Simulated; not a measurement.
Input of a run:

input.yaml

```yaml
crystal:
  lattice:
    - [-2.1165927426, 2.1165927426, 5.83341381]
    - [2.1165927426, -2.1165927426, 5.83341381]
    - [2.1165927426, 2.1165927426, -5.83341381]
  atoms:
    - { symbol: Ba, position: [0.0, 0.0, 0.0] }
    - { symbol: As, position: [0.3568602, 0.3568602, 0.0] }
    - { symbol: As, position: [0.6431398, 0.6431398, 0.0] }
    - { symbol: Cu, position: [0.75, 0.25, 0.5] }
    - { symbol: Cu, position: [0.25, 0.75, 0.5] }
hamiltonian:
  xc: pbe
  pseudopotentials: { kind: paw }
kpoints:
  mp_grid: { grid: [9, 9, 9] }
scf:
  occupations: { method: fermi_dirac, width: 0.05 }
output:
  forces: true
  stress: true
  eigenvalues: true
```

Potentials or basis: built-in PAW.

Run with:

```console
$ dft run input.yaml --threads 2 --pin off --max-ram 5120MiB --backend cpu --events-out ev --progress --plain --runs-dir out
```

**Question.** What does it give for the largest force?

**Answer.** 0.313 eV/Å.

**Question.** What does it give for the band gap on the k mesh?

**Answer.** None (metal or under the smearing width).

**Question.** Predict the pressure.

**Answer.** 1.0 GPa.

Forces on the atoms (eV/Å):
```
Ba   0.000  0.000  0.000
As   0.000  0.000  0.313
As   0.000  0.000 -0.313
Cu   0.000  0.000  0.000
Cu   0.000  0.000  0.000
```

Spin-orbit coupling is left out, which matters for the levels of Ba.

The PBE single point behind this (5 atoms in its input) took 9.5 s (wall time) on 2 threads of AMD EPYC 7B13 (Zen 3), with a peak memory of 0.65 GiB. The host was shared with other jobs. The program was a development build.
